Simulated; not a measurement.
Computed with DFT PBE, scalar-relativistic, plane waves, PAW. Settings: cutoff 420 eV, Γ-centred meshes spaced at most about 0.3 Å⁻¹, and about 0.25 Å⁻¹ or finer for metals (2π included), Gaussian smearing. No spin polarisation.

Temperature and zero-point effects are left out.

Compare these two cells of ZrAs₂, each relaxed at this level.

A.

```
CELL_PARAMETERS angstrom
4.95299 0.00000 0.00000
-2.47649 4.28941 0.00000
0.00000 0.00000 5.43002
ATOMIC_POSITIONS crystal
Zr 0.33333 0.66667 0.25000
Zr 0.66667 0.33333 0.75000
As 0.33333 0.66667 0.75000
As 0.66667 0.33333 0.25000
As 0.00000 0.00000 0.00000
As 0.00000 0.00000 0.50000
```

B.

```
CELL_PARAMETERS angstrom
6.84614 0.00000 0.00000
0.00000 3.71781 0.00000
0.00000 0.00000 9.12139
ATOMIC_POSITIONS crystal
Zr 0.77225 0.75000 0.83799
Zr 0.22775 0.25000 0.16201
Zr 0.72775 0.25000 0.33799
Zr 0.27225 0.75000 0.66201
As 0.91739 0.75000 0.14739
As 0.08261 0.25000 0.85261
As 0.58261 0.25000 0.64739
As 0.41739 0.75000 0.35261
As 0.88010 0.75000 0.54249
As 0.11990 0.25000 0.45751
As 0.61990 0.25000 0.04249
As 0.38010 0.75000 0.95751
```

Question: Which is lower in energy, and by how much?

Answer: B is lower, by 0.33 eV/atom. A has the Ni2In type, space group P6_3/mmc (No. 194), 19.2 Å³/atom and no gap on its mesh; B has space group Pnma (No. 62), 19.3 Å³/atom and no gap. Counting As atoms around Zr (those within 1.25 times the shortest such distance or 1.15 times the sum of covalent radii; a plus sign parts nearer from farther groups), A has Zr 5+6 and B has Zr 9. B holds As–As chains (shortest 2.60 Å); in A the shortest As–As distance is 2.72 Å, near bonding range too. Origin: A, invented; B, reached from a cell as deposited in COD, among other starts.

Cells relaxed within their symmetry can be saddle points.
